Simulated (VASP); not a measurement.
# Si (Fd-3m) in VASP: notebook

Runs on Si. Level: PBE. Tasks: single point.

Program: VASP 6.6.1. These are calculated values, not measurements. Logs are shortened: lines on timing, memory, paths and dates and some standing lists are left out, and cuts for length are marked.

### 1 The undisturbed crystal

The structure is cubic, space group Fd-3m (No. 227). Conventional cell: a = 5.444 Å, b = 5.444 Å, c = 5.444 Å, α = 90.00°, β = 90.00°, γ = 90.00°. Around Si (site symmetry -43m) lie 4 Si at 2.36 Å.

### 2 Single point, PBE (grid = ENCUT=350 dk=0.6 cell=3x3x2 ISMEAR=0 SIGMA=0.05 LREAL=Auto EDIFF=1e-06)

INCAR

```
SYSTEM = Si
ALGO = Fast
EDIFF = 1E-6
ENCUT = 350
GGA = PE
ISIF = 2
ISMEAR = 0
KPAR = 2
LASPH = .TRUE.
LCHARG = .FALSE.
LREAL = Auto
LWAVE = .FALSE.
NBANDS = 84
NCORE = 1
NELM = 120
PREC = Accurate
SIGMA = 0.05
```

KPOINTS

```
k-points
0
G
  2 2 2
  0 0 0
```

POSCAR

```
Si
1.0
    0.0000000000      8.1655535595      8.1655535595
    8.1655535595      0.0000000000      8.1655535595
    5.4437023730      5.4437023730      0.0000000000
Si
36
Direct
    0.1666666667      0.1666666667      0.2500000000
    0.1666666667      0.1666666667      0.7500000000
    0.1666666667      0.5000000000      0.2500000000
    0.1666666667      0.5000000000      0.7500000000
    0.1666666667      0.8333333333      0.2500000000
    0.1666666667      0.8333333333      0.7500000000
    0.5000000000      0.1666666667      0.2500000000
    0.5000000000      0.1666666667      0.7500000000
    0.5000000000      0.5000000000      0.2500000000
    0.5000000000      0.5000000000      0.7500000000
    0.5000000000      0.8333333333      0.2500000000
    0.5000000000      0.8333333333      0.7500000000
    0.8333333333      0.1666666667      0.2500000000
    0.8333333333      0.1666666667      0.7500000000
    0.8333333333      0.5000000000      0.2500000000
    0.8333333333      0.5000000000      0.7500000000
    0.8333333333      0.8333333333      0.2500000000
    0.8333333333      0.8333333333      0.7500000000
    0.2500000000      0.2500000000      0.3750000000
    0.2500000000      0.2500000000      0.8750000000
    0.2500000000      0.5833333333      0.3750000000
    0.2500000000      0.5833333333      0.8750000000
    0.2500000000      0.9166666667      0.3750000000
    0.2500000000      0.9166666667      0.8750000000
    0.5833333333      0.2500000000      0.3750000000
    0.5833333333      0.2500000000      0.8750000000
    0.5833333333      0.5833333333      0.3750000000
    0.5833333333      0.5833333333      0.8750000000
    0.5833333333      0.9166666667      0.3750000000
    0.5833333333      0.9166666667      0.8750000000
    0.9166666667      0.2500000000      0.3750000000
    0.9166666667      0.2500000000      0.8750000000
    0.9166666667      0.5833333333      0.3750000000
    0.9166666667      0.5833333333      0.8750000000
    0.9166666667      0.9166666667      0.3750000000
    0.9166666667      0.9166666667      0.8750000000
```

Potentials or basis: VASP PAW PBE potentials, release 64 (Si).

Run with:

```
cat potpaw_PBE.64/Si/POTCAR > POTCAR
mpirun -np 4 vasp_std > vasp.out
```

OUTCAR:

```text
SYSTEM = Si
   EDIFF = 1E-6
   ENCUT = 350
   GGA = PE
   ISIF = 2
   ISMEAR = 0
   LASPH = .TRUE.
   LREAL = Auto
   NELM = 120
   PREC = Accurate

 Found      6 irreducible k-points:

 Following reciprocal coordinates:
            Coordinates               Weight
  0.000000  0.000000  0.000000      1.000000
  0.500000  0.000000  0.000000      2.000000
  0.500000  0.500000  0.000000      1.000000
  0.000000  0.000000  0.500000      1.000000
  0.500000  0.000000  0.500000      2.000000
  0.500000  0.500000  0.500000      1.000000
   k-points           NKPTS =      6   k-points in BZ     NKDIM =      6   number of bands    NBANDS=     84
   number of dos      NEDOS =    301   number of ions     NIONS =     36
   total plane-waves  NPLWV = 235200
   dimension x,y,z NGX =    70 NGY =   70 NGZ =   48
   dimension x,y,z NGXF=   140 NGYF=  140 NGZF=   96
   ions per type =              36
   NGX,Y,Z   is equivalent  to a cutoff of  10.08, 10.08, 10.37 a.u.
   NGXF,Y,Z  is equivalent  to a cutoff of  20.15, 20.15, 20.73 a.u.
 SYSTEM =  Si
   PREC   = accura    normal or accurate (medium, high low for compatibility)
   ISTART =      0    job   : 0-new  1-cont  2-samecut
   ICHARG =      2    charge: 1-file 2-atom 10-const
   ISPIN  =      1    spin polarized calculation?
   LNONCOLLINEAR =      F non collinear calculations
   LSORBIT =      F    spin-orbit coupling
   LASPH  =      T    aspherical Exc in radial PAW
   ENCUT  =  350.0 eV  25.72 Ry    5.07 a.u.  17.62 17.62 11.74*2*pi/ulx,y,z
   NELM   =    120;   NELMIN=  2; NELMDL= -5     # of ELM steps
   EDIFF  = 0.1E-05   stopping-criterion for ELM
   LREAL  =      T    real-space projection
   EDIFFG = 0.1E-04   stopping-criterion for IOM
   NSW    =      0    number of steps for IOM
   IBRION =     -1    ionic relax: 0-MD 1-quasi-New 2-CG
   NFREE  =      0    steps in history (QN), initial steepest desc. (CG)
   ISIF   =      2    stress and relaxation
   ISYM   =      2    0-nonsym 1-usesym 2-fastsym
   POTIM  = 0.5000    time-step for ionic-motion
   TEBEG  =    0.0;   TEEND  =   0.0 temperature during run
   PSTRESS=    0.0 pullay stress
   NELECT =     144.0000    total number of electrons
   NUPDOWN=      -1.0000    fix difference up-down
   EMIN   =  10.00;   EMAX   =-10.00  energy-range for DOS
   EFERMI =   0.00;   METHOD = LEGACY
   ISMEAR =     0;   SIGMA  =   0.05  broadening in eV -4-tet -1-fermi 0-gaus
   EFERMI_NEDOS =   21; number of points for ismear=-14 and -15
   IALGO  =     68    algorithm
   IMIX   =      4    mixing-type and parameters
     AMIX     =   0.40;   BMIX     =  1.00
     AMIX_MAG =   1.60;   BMIX_MAG =  1.00
  volume/ion in A,a.u.               =      20.16       136.08
  Fermi-wavevector in a.u.,A,eV,Ry     =   0.954766  1.804247 12.402783  0.911579
  Thomas-Fermi vector in A             =   2.083543
   LORBIT       =      0    0 simple, 1 ext, 2 COOP (PROOUT), +10 PAW based schemes
   GGA     = PE    functional components
   LHFCALC =     F    Hartree Fock is set to
   AEXX    =    0.0000 exact exchange contribution
   IVDW    =     0    specifies the selected vdW correction
   LEPSILON=     F    determine dielectric tensor
   LRPA    =     F    only Hartree local field effects (RPA)
 non-spin polarized calculation
 RMM-DIIS sequential band-by-band and
 Gauss-broadening in eV      SIGMA  =   0.05
  energy-cutoff  :      350.00
  volume of cell :      725.93
 maximum number of plane-waves:     10855
   NGX = 35   NGY = 35   NGZ = 23

 number of electron     143.9999994 magnetization

 Free energy of the ion-electron system (eV)
  ---------------------------------------------------
  ext. energy  EPLUGINS =         0.00000000
  ---------------------------------------------------
  free energy    TOTEN  =      -194.42641329 eV

  energy without entropy =     -194.42641329  energy(sigma->0) =     -194.42641329

 E-fermi :   6.0162     XC(G=0):  -9.3741

 val. band max:        5.7679392923   @ k =   0.0000   0.0000   0.0000
 cond. band min:       6.4860254453   @ k =   0.5000   0.5000   0.0000
 fundamental gap:      0.7180861530
 Fermi energy:         6.0161850788

 k-point     1 :       0.0000    0.0000    0.0000
  band No.  band energies     occupation
      1      -6.1457      2.00000
      2      -4.7779      2.00000
      3      -4.7779      2.00000
      4      -4.7779      2.00000
      5      -4.7779      2.00000
      6      -4.2528      2.00000
[... 76 lines left out ...]
     83       7.5036      0.00000
     84       7.5043      0.00000

 k-point     2 :       0.5000    0.0000    0.0000
  band No.  band energies     occupation
      1      -5.7867      2.00000
      2      -5.7867      2.00000
      3      -4.8542      2.00000
      4      -4.8542      2.00000
      5      -4.0542      2.00000
      6      -4.0542      2.00000
[... 76 lines left out ...]
     83       7.8140      0.00000
     84       8.1012      0.00000

 k-point     3 :       0.5000    0.5000    0.0000
  band No.  band energies     occupation
      1      -5.6644      2.00000
      2      -5.6644      2.00000
      3      -5.2022      2.00000
      4      -5.2021      2.00000
      5      -4.0532      2.00000
      6      -4.0532      2.00000
[... 76 lines left out ...]
     83       7.8032      0.00000
     84       7.8033      0.00000

 k-point     4 :       0.0000    0.0000    0.5000
  band No.  band energies     occupation
      1      -5.3508      2.00000
      2      -5.3508      2.00000
      3      -4.9009      2.00000
      4      -4.9009      2.00000
      5      -4.6363      2.00000
      6      -4.6363      2.00000
[... 76 lines left out ...]
     83       7.8344      0.00000
     84       7.9004      0.00000

 k-point     5 :       0.5000    0.0000    0.5000
  band No.  band energies     occupation
      1      -5.3392      2.00000
      2      -5.3392      2.00000
      3      -5.1143      2.00000
      4      -5.1143      2.00000
      5      -4.6735      2.00000
      6      -4.6735      2.00000
[... 76 lines left out ...]
     83       8.5371      0.00000
     84       8.7289      0.00000

 k-point     6 :       0.5000    0.5000    0.5000
  band No.  band energies     occupation
      1      -5.5797      2.00000
      2      -5.5797      2.00000
      3      -4.4313      2.00000
      4      -4.4313      2.00000
      5      -4.4313      2.00000
      6      -4.4313      2.00000
[... 76 lines left out ...]
     83       8.7445      0.00000
     84       8.7687      0.00000

------------------------ aborting loop because EDIFF is reached ----------------------------------------

  FORCE on cell =-STRESS in cart. coord.  units (eV):
  Direction    XX          YY          ZZ          XY          YZ          ZX
  --------------------------------------------------------------------------------------
  -------------------------------------------------------------------------------------
  Total        7.0801318      7.0801318      3.8462594      2.1196799      0.3323761      0.3323761
  in kB       15.6263048     15.6263048      8.4889411      4.6782694      0.7335754      0.7335753
  external PRESSURE =      13.2471836 kB  Pullay stress =       0.0000000 kB

 VOLUME and BASIS-vectors are now :
 -----------------------------------------------------------------------------
  energy-cutoff  :      350.00
  volume of cell :      725.93
      direct lattice vectors                 reciprocal lattice vectors
     0.000000000  8.165553559  8.165553559    -0.061232836  0.061232836  0.061232836
     8.165553559  0.000000000  8.165553559     0.061232836 -0.061232836  0.061232836
     5.443702373  5.443702373  0.000000000     0.091849254  0.091849254 -0.091849254

 POSITION                                       TOTAL-FORCE (eV/Angst)
 -----------------------------------------------------------------------------------
      2.72185      2.72185      2.72185         0.001401      0.001401     -0.003290
      5.44370      5.44370      2.72185         0.001401      0.001401     -0.003290
      5.44370      2.72185      5.44370         0.001401      0.001401     -0.003290
      8.16555      5.44370      5.44370         0.001401      0.001401     -0.003290
      8.16555      2.72185      8.16555         0.001401      0.001401     -0.003290
     10.88740      5.44370      8.16555         0.001401      0.001401     -0.003290
[... 28 lines left out ...]
      9.52648      9.52648     14.97018        -0.001401     -0.001401      0.003290
     12.24833     12.24833     14.97018        -0.001401     -0.001401      0.003290
 -----------------------------------------------------------------------------------
    total drift:                                0.000000      0.000000      0.000001

  FREE ENERGIE OF THE ION-ELECTRON SYSTEM (eV)
  ---------------------------------------------------
  free  energy   TOTEN  =      -194.4264132878 eV

  energy  without entropy=     -194.4264132878  energy(sigma->0) =     -194.42641329
```

stdout:

```text
POSCAR found type information on POSCAR Si
 POSCAR found :  1 types and      36 ions
 scaLAPACK will be used
 LDA part: xc-table for (Slater+PW92), standard interpolation
 POSCAR, INCAR and KPOINTS ok, starting setup
 FFT: planning ... GRIDC
 FFT: planning ... GRID_SOFT
 FFT: planning ... GRID
 WAVECAR not read
 entering main loop
```

It took 1.7 min on 4 MPI ranks of Intel Xeon Platinum 8559C (Emerald Rapids), shared host; peak memory 0.39 GiB.

These settings aren't checked as converged: the numbers below hold their error.

What came out:

| Property | Result |
| --- | --- |
| Free energy | -194.4264 eV |
| Pressure | 1.3 GPa |
| Band gap on the k mesh | 0.72 eV |

Caveat: the k mesh is coarse (spacing up to 0.50 Å⁻¹), so the values aren't converged; the result breaks the symmetry of the cell; the run breaks the cell's symmetry a little.

### 3 Single point, PBE (grid = ENCUT=300 dk=0.45 cell=3x3x2 ISMEAR=0 SIGMA=0.05 LREAL=Auto EDIFF=1e-06)

Changes to INCAR since step 2:

```diff
@@ -3,3 +3,3 @@
 EDIFF = 1E-6
-ENCUT = 350
+ENCUT = 300
 GGA = PE
```

KPOINTS

```
k-points
0
G
  2 2 3
  0 0 0
```

POSCAR is that of step 2.

Potentials or basis: VASP PAW PBE potentials, release 64 (Si).

Run with:

```
cat potpaw_PBE.64/Si/POTCAR > POTCAR
mpirun -np 4 vasp_std > vasp.out
```

Wall time 81 s (4 MPI ranks of Intel Xeon Platinum 8559C (Emerald Rapids), shared host); peak memory 0.37 GiB.

These settings aren't checked as converged: the numbers below hold their error.

Results:

```yaml
Free_energy: -194.7333 eV
Pressure: 1.2 GPa
Band_gap_on_the_k_mesh: 0.73 eV
```

Caveat: the cutoff is under 1.25 times the usual one of these potentials, so pressure, stress and relaxed cells hold a basis-set (Pulay) error; an odd mesh through Γ misses points on the zone boundary, where band edges often lie.

### 4 Single point, PBE (grid = ENCUT=350 dk=0.45 cell=3x3x2 ISMEAR=0 SIGMA=0.05 LREAL=False EDIFF=1e-06)

Changes to INCAR since step 3:

```diff
@@ -3,3 +3,3 @@
 EDIFF = 1E-6
-ENCUT = 300
+ENCUT = 350
 GGA = PE
@@ -10,3 +10,3 @@
 LCHARG = .FALSE.
-LREAL = Auto
+LREAL = .FALSE.
 LWAVE = .FALSE.
```

KPOINTS is that of step 3.

POSCAR is that of step 3.

Run with:

```
cat potpaw_PBE.64/Si/POTCAR > POTCAR
mpirun -np 4 vasp_std > vasp.out
```

Wall time 1.7 min (4 MPI ranks of Intel Xeon Platinum 8559C (Emerald Rapids), shared host); peak memory 0.39 GiB.

These settings aren't checked as converged: the numbers below hold their error.

Results:

```
Free energy            : -194.7938 eV
Pressure               : 1.3 GPa
Band gap on the k mesh : 0.72 eV
```

Caveat: an odd mesh through Γ misses points on the zone boundary, where band edges often lie.

### 5 Single point, PBE (grid = ENCUT=350 dk=0.45 cell=3x3x2 ISMEAR=0 SIGMA=0.02 LREAL=Auto EDIFF=1e-06)

Changes to INCAR since step 4:

```diff
@@ -10,3 +10,3 @@
 LCHARG = .FALSE.
-LREAL = .FALSE.
+LREAL = Auto
 LWAVE = .FALSE.
@@ -16,2 +16,2 @@
 PREC = Accurate
-SIGMA = 0.05
+SIGMA = 0.02
```

KPOINTS is that of step 4.

POSCAR is that of step 4.

Run with:

```
cat potpaw_PBE.64/Si/POTCAR > POTCAR
mpirun -np 4 vasp_std > vasp.out
```

Wall time 87 s (4 MPI ranks of Intel Xeon Platinum 8559C (Emerald Rapids), shared host); peak memory 0.38 GiB.

These settings aren't checked as converged: the numbers below hold their error.

What came out:

* Free energy: -194.8049 eV
* Pressure: 1.3 GPa
* Band gap on the k mesh: 0.72 eV

Caveat: an odd mesh through Γ misses points on the zone boundary, where band edges often lie.

### 6 Single point, PBE (grid = ENCUT=400 dk=0.45 cell=3x3x2 ISMEAR=0 SIGMA=0.05 LREAL=Auto EDIFF=1e-06)

Changes to INCAR since step 5:

```diff
@@ -3,3 +3,3 @@
 EDIFF = 1E-6
-ENCUT = 350
+ENCUT = 400
 GGA = PE
@@ -16,2 +16,2 @@
 PREC = Accurate
-SIGMA = 0.02
+SIGMA = 0.05
```

KPOINTS is that of step 5.

POSCAR is that of step 5.

Potentials or basis: VASP PAW PBE potentials, release 64 (Si).

Run with:

```
cat potpaw_PBE.64/Si/POTCAR > POTCAR
mpirun -np 4 vasp_std > vasp.out
```

Wall time 2.5 min (4 MPI ranks of Intel Xeon Platinum 8559C (Emerald Rapids), shared host); peak memory 0.47 GiB.

The run converged, but some of its settings lie outside the range that counts as converged, so its numbers aren't taken as properties of the crystal.

Results:

* Free energy: -194.8447 eV
* Pressure: 1.3 GPa
* Band gap on the k mesh: 0.72 eV

Caveat: an odd mesh through Γ misses points on the zone boundary, where band edges often lie.

### 7 The reference run

An earlier run on the cell as given: functional PBE; potentials or basis VASP PAW PBE potentials, release 64 (Si); cutoff 520 eV; k mesh 8 × 8 × 8; occupations fermi-dirac, width 0.05 eV; no spin polarisation.

* Pressure: 1.3 GPa
* Band gap on the k mesh: 0.63 eV, indirect (least direct gap 2.56 eV)
